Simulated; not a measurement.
## Candidates for a gate dielectric

Plane-wave DFT, PBE, scalar-relativistic PAW potentials, cutoff 420 eV, no spin-orbit coupling; no spin polarisation. Relaxed crystals; ε∞, Born charges and zone-centre modes by linear response, the static permittivity ε0 as ε∞ plus the sum over polar modes (harmonic, 0 K, means of the diagonal; stability checked at Γ only), gaps on the k mesh. A strong mode gives over 5 % of ε0 − ε∞.

```tsv
crystal	k mesh	gap (eV)	ε∞	largest Born charge (e)	lowest strong polar mode (cm⁻¹)	ε0
BN (F-43m)	12×12×12	4.46	4.61	1.91	1026	7.0
MgO (Fm-3m)	10×10×10	4.46	3.24	2.00	365	11.2
AlN (P6_3mc)	12×12×6	4.03	4.55	2.58	594	8.8
Si₂N₂O (Cmc2_1)	6×6×6	4.91	3.38	3.34	353	6.3
```

The lattice part ε0 − ε∞ is a sum over polar modes of terms that go as (mode charge)²/(Mω² V), with M the moving mass and V the cell volume. Mω² is the mode's spring constant, so weak springs, large Born charges and dense packing raise it. It is largest in MgO (Fm-3m) (8.0), although Si₂N₂O (Cmc2_1) has the lowest strong polar mode: the modes near it give only 9 % of that crystal's lattice part, and charges and cell volume count as much as frequency.

Q: How thick may each film be at an equivalent oxide thickness of 1 nm, and which holds back direct tunnelling best?

A: A film of permittivity κ = ε0 and thickness t has the capacitance of SiO₂ (κ = 3.9) of thickness t × 3.9/κ, so t = κ/3.9 nm: BN (F-43m) 1.8 nm, MgO (Fm-3m) 2.9 nm, AlN (P6_3mc) 2.3 nm, Si₂N₂O (Cmc2_1) 1.6 nm. The tunnelling current falls as exp(−2t√(2m*Φ)/ħ), so at fixed capacitance the exponent goes as κ√(m*Φ). Band offsets and tunnelling masses weren't computed; with a barrier in proportion to the gap and equal masses the measure is κ√E_g: MgO (Fm-3m) 24, AlN (P6_3mc) 18, BN (F-43m) 15, Si₂N₂O (Cmc2_1) 14. By it MgO (Fm-3m) leads, with the highest κ too. A real choice also needs offsets of over 1 eV to both bands of the channel, stability against it, and few traps; Kohn–Sham gaps are too small and ε∞ somewhat too large, and films are often amorphous or of another phase.

Cost: about 24 core-minutes for the runs cited, on Intel Xeon Platinum 8259CL (Skylake/Cascade Lake), Intel Xeon Platinum 8488C (Sapphire Rapids), Arm Neoverse V2 and other processors (shared hosts).